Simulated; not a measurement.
Cohesion in the molecular crystal C2HCl5

Level of theory: DFT PBE+D3(BJ), scalar-relativistic, plane waves, PAW.

Cutoff 420 eV; k points 4×2×2 on the computed 32-atom cell (Γ-centred); Gaussian smearing, width 0.02 eV; no spin polarisation.

The relaxed primitive cell holds 4 C2HCl5 (symmetry kept; residual pressure 0.00 GPa). Each molecule is also computed alone in a box with 9 Å or more between images, first as cut from the crystal, then relaxed.

Space group P2_1/c (No. 14). a = 6.571 Å, b = 11.511 Å, c = 9.500 Å, α = 90.00°, β = 109.21°, γ = 90.00°
```
atom site symmetry x y z
   H    4e         1  0.3456  0.2071  0.1325
   C    4e         1  0.1654  0.1643  0.2794
   C    4e         1  0.3710  0.1555  0.2338
  Cl    4e         1  0.1153  0.3143  0.3034
  Cl    4e         1  0.1951  0.0865  0.4463
  Cl    4e         1  0.9430  0.1075  0.1316
  Cl    4e         1  0.5986  0.2133  0.3750
  Cl    4e         1  0.4216  0.0098  0.1929
```

Problem. What is the lattice energy?

Solution. -0.623 eV (-60.1 kJ/mol) a molecule against the relaxed free molecules, without zero-point or thermal terms. Free molecules keep the site symmetry that they have in the crystal, and one conformer stands for all of a formula. The molecules are strained by 0.002 eV each in the crystal, which takes 169.6 Å³ a molecule. The gap on the mesh is 4.62 eV in the crystal and 4.99 eV between the free molecule's highest filled and lowest empty level.

Wall time of the runs, where recorded: PBE+D3(BJ) single point (8 atoms), 1.3 s; PBE+D3(BJ) relaxation (8 atoms), 6.1 s; PBE+D3(BJ) cell relaxation (32 atoms), 37 s. They ran on 8 threads of Arm Neoverse V2. Launch command: `dft run input.yaml --threads 8 --pin off --max-ram 16384MiB --backend cpu --events-out ev --progress --plain --runs-dir out`. This isn't a like-for-like benchmark. The hosts were shared with other jobs. The program was a development build.
